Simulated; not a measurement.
# SrGaSnH (P3m1), two-dimensional strain map

All numbers below come from DFT r2SCAN, scalar-relativistic, plane waves, PAW. Cutoff 500 eV, Γ-centred 6×6×6 k-points, Gaussian smearing of 0.05 eV. No spin polarisation. Energies are free energies at this smearing, counted from the undisturbed cell; pressure is positive in compression.

The undisturbed cell (as given, not relaxed at this level; it stands at -1.2 GPa, and it needn't be the usual structure):

```yaml
crystal:
  lattice:
    - [4.48290, 0.00000, 0.00000]
    - [-2.24145, 3.88231, 0.00000]
    - [0.00000, 0.00000, 5.19120]
  atoms:
    - { symbol: Sr, position: [0.00000, 0.00000, 0.00000] }
    - { symbol: Ga, position: [0.66667, 0.33333, 0.60060] }
    - { symbol: Sn, position: [0.33333, 0.66667, 0.45210] }
    - { symbol: H, position: [0.66667, 0.33333, 0.93660] }
```

The cell is strained by p along both x and y and by q along z, fractional coordinates fixed. Points are written (p, q).

Energy above the undisturbed cell in meV/atom (a dash: not computed):

| p \ q | -0.030 | -0.015 | 0.000 | 0.015 | 0.030 |
| --- | --- | --- | --- | --- | --- |
| -0.030 | 13.7 | 9.7 | 8.3 | 9.4 | 12.8 |
| -0.015 | 1.9 | -0.7 | -0.7 | 1.7 | 6.2 |
| 0.000 | 0.0 | -1.2 | 0.0 | 3.5 | 9.1 |
| 0.015 | 6.9 | 6.8 | 9.1 | 13.7 | 20.2 |
| 0.030 | 21.3 | 22.3 | 25.6 | 31.0 | 38.3 |

Pressure in GPa:

| p \ q | -0.030 | -0.015 | 0.000 | 0.015 | 0.030 |
| --- | --- | --- | --- | --- | --- |
| -0.030 | 3.8 | 3.0 | 2.3 | 1.7 | 1.1 |
| -0.015 | 1.7 | 1.1 | 0.4 | -0.1 | -0.6 |
| 0.000 | 0.0 | -0.6 | -1.2 | -1.7 | -2.1 |
| 0.015 | -1.5 | -2.1 | -2.5 | -3.0 | -3.4 |
| 0.030 | -2.8 | -3.3 | -3.7 | -4.1 | -4.4 |

Gap on the k-mesh in eV:

```
 p \ q  -0.030  -0.015  0.000  0.015  0.030
-0.030    0.71    0.60   0.49   0.39   0.28
-0.015    0.77    0.74   0.63   0.53   0.43
 0.000    0.77    0.77   0.76   0.66   0.56
 0.015    0.62    0.58   0.55   0.53   0.51
 0.030    0.40    0.37   0.34   0.32   0.30
```

Run times: 23 of the runs behind this (r2SCAN single point; inputs of 4 atoms) took 16 to 22 s of wall time each (median 17 s), on one thread of Arm Neoverse V1 or Arm Neoverse V2. Launch command: `dft run input.yaml --threads 1 --pin off --max-ram 2560MiB --backend cpu --events-out ev --progress --plain --runs-dir out`. The hosts were shared, and the program was a development build.
